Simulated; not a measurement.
Working through a convergence test of the plane-wave cutoff of YbAs, space group Fm-3m

Program: the DFT code, driven from Python.

At the Python prompt:
```pycon
>>> import warnings
>>> import dft as az
>>> import numpy as np
>>> from tabulate import tabulate
>>> warnings.simplefilter("ignore", az.DeckWarning)
>>> vectors = np.array([
...     [0.0, 2.849, 2.849],
...     [2.849, 0.0, 2.849],
...     [2.849, 2.849, 0.0],
... ])
>>> crystal = (
...     az.Lattice.of(vectors)
...     .atom("Yb", [0.0, 0.0, 0.0])
...     .atom("As", [0.5, 0.5, 0.5])
... )
>>> model = (
...     crystal.calculation()
...     .pseudopotentials("paw", paw={"folder": "soft_1"})
...     .kpoints(8, 8, 8)
...     .occupations("Fermi-Dirac", width=0.1)
...     .scf(tolerance=1e-09)
...     .functional("pbesol")
... )
>>> rows = []
>>> for value in [250, 300, 350, 400, 450]:
...     report = model.basis(value).run(threads=1, backend="cpu").report
...     rows.append((value, report["free_energy_ev"] / len(report["lattice"]["sites"]), report["n_iterations"], report["n_pw"]))
...
>>> print(tabulate(rows, headers=["cutoff (eV)", "F/atom (eV)", "iterations", "plane waves"], floatfmt=".4f", tablefmt="simple"))
  cutoff (eV)    F/atom (eV)    iterations    plane waves
-------------  -------------  ------------  -------------
          250     -9244.9651            12            411
          300     -9246.0353            12            537
          350     -9246.1119            13            701
          400     -9246.1151            13            869
          450     -9246.1160            14            965
>>> # the last row is the reference
>>> for row in rows[:-1]:
...     shift = 1000 * (row[1] - rows[-1][1])
...     print(f"{row[0]}: {shift:+.2f} meV/atom" + ("  (within 1 meV)" if abs(shift) < 1 else ""))
...
250: +1150.88 meV/atom
300: +80.68 meV/atom
350: +4.09 meV/atom
400: +0.92 meV/atom  (within 1 meV)
```

From 400 eV on it stays within 1 meV an atom of the value at 450 eV; the first row (250 eV) is off by 1150.9 meV and the last but one by 0.92 meV. The energy falls steadily, as expected when plane waves are added.

Notes:
- Semilocal functionals put the nearly full 4f shell of Yb too close to the Fermi level.
- For a metal this k-point mesh is coarse: on a finer one energies can move by several to tens of meV an atom and pressures by half a GPa or more, differences at one mesh by less.
- The PAW files read here were made with PBE, not with each functional that runs on them.
- The structure is a deposited one; some such entries were measured under pressure or heat, so a shift against it needn't be the functional's error alone.
- Shifts are counted from the last row, which is itself no proven limit.
- The script silences the warnings on its input, which a real study should read.
- By the engine's processor time: 7.8 s on 1 thread of Intel(R) Xeon(R) Processor @ 2.30GHz, with other jobs on the host, peak memory 0.53 GiB.
